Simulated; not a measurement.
A crystal relaxed with r2SCAN+rVV10 in a PAW code has space group P6_3 (No. 173) and a = 7.068 Å, c = 7.289 Å.

| atom | site | x | y | z |
| --- | --- | --- | --- | --- |
| P | 2b | 0.6667 | 0.3333 | 0.6446 |
| Xx | 6c | 0.3396 | 0.3143 | 0.5005 |

With r2SCAN the gap is 2.19 eV and direct, at H–K (0.70 of the way from H). HSE06 gives a direct gap of 2.74 eV at H–K (0.70 of the way from H). Meshes: r2SCAN 6×6×4, HSE06 3×3×2.

Problem. Which element is Xx?
A. Br
B. I
C. H
D. F

Solution. B. Xx is I: PI₃ (P6_3) from a database of computed structures. P has 3 I at 2.48 Å; I has 1 P at 2.48 Å.

Calculated for a static, non-magnetic cell.

No spin-orbit coupling is included; it can move band edges with weight on the heavy atoms by tenths of an eV.

Where an edge lies off the special points, it is a point of the mesh or the k point where a search put PBE's edge or least direct gap, reused for the other functionals, whose own edges may lie a little apart.

The meshes of the hybrids are coarse, so their gaps aren't converged to the digits shown.

Cost: 6 timed runs behind this (inputs of 8 atoms) took 36 s to 3.1 min of wall time each (median 1.9 min), on 4 threads of Arm Neoverse V1. For example: r2SCAN single point, 36 s; HSE06 single point, 2.9 min. The times give a sense of scale, and aren't a controlled comparison. The hosts were shared, and the program was a development build.
